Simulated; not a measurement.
## ⁴³Ca fingerprints of the forms of Ca₃P₂O₈

Method: Kohn–Sham DFT, PBE, plane waves and PAW, scalar-relativistic, 420 eV cutoff. Q(⁴³Ca) = -40.80 mb, I = 7/2. The cells come from the COD and the Materials Project (computed, not necessarily observed phases), with the atoms as given or relaxed (PBE, cell held). Calculated pressures reach 3 GPa in size in them. Spin–orbit coupling is left out.

(1) Rank the structures by their largest ⁴³Ca |C_Q|, smallest first.
A. C2, 13 atoms in the cell run; Ca sites: (1) 4 O at 2.37–2.43 Å; also 6 O at 2.84–3.23 Å. (2) 6 O at 2.28–2.59 Å.
B. R-3m, 13 atoms in the cell run; Ca sites: (1) 6 O at 2.43 Å. (2) 10 O at 2.23–2.69 Å.

## Answers

(1) A (3.74 MHz), B (4.73 MHz).

Time and hardware: of two timed runs behind this, the shorter took 23 s of wall time and the longer 43 s, on one thread of Arm Neoverse V2 or Intel Xeon Platinum 8488C (Sapphire Rapids). Shared hosts; development build.
